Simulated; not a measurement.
NaNiO2:

```
CELL_PARAMETERS angstrom
2.66500 -1.43000 0.00000
2.66500 1.43000 0.00000
-1.95766 0.00000 5.23600
ATOMIC_POSITIONS crystal
Ni 0.00000 0.00000 0.00000
Na 0.50000 0.50000 0.50000
O 0.72200 0.72200 0.20500
O 0.27800 0.27800 0.79500
```

Base run:

* Program: an electronic-structure code
* Functional: r2SCAN
* Potentials or basis: all-electron LAPW, scalar-relativistic
* Cutoff: 404 eV
* Density cutoff: 1616 eV
* Basis error allowed: 0.002 eV/atom
* k mesh: 11 × 11 × 5
* Occupations: fermi-dirac, width 0.05 eV
* Spin: collinear spin, ferromagnetic start
* Starting moments: [1.0, 0.0, 0.0, 0.0] μB

Its results: pressure -6.4 GPa; net moment 1.00 μB per cell; site moments Ni +0.92; Na +0.00; O +0.04 μB; largest force 1.107 eV/Å.

The run is repeated on the same cell with these changes: functional from r2SCAN to LDA. What comes out?

Pressure -13.1 GPa; net moment 1.00 μB per cell; site moments Ni +0.70; Na +0.01; O +0.13 μB; largest force 1.435 eV/Å.

Caveats: a cell with one magnetic atom can't hold antiferromagnetic order, which such compounds often take; forces of over 1 eV/Å show positions far from the minimum, so gaps and moduli don't describe the material at rest.

Not every run made on this cell is shown here.

Wall times with 4 atoms in the input: LDA band structure, 2.6 min; r2SCAN band structure, 3.2 min. They ran on 4 threads of AMD EPYC 7571. Launch command: `dft run input.yaml --threads 4 --pin off --max-ram 12288MiB --backend cpu --events-out ev --progress --plain --runs-dir out`. Each time covers all that its run computed. The hosts were shared, so the times are rough. The program was a development build.
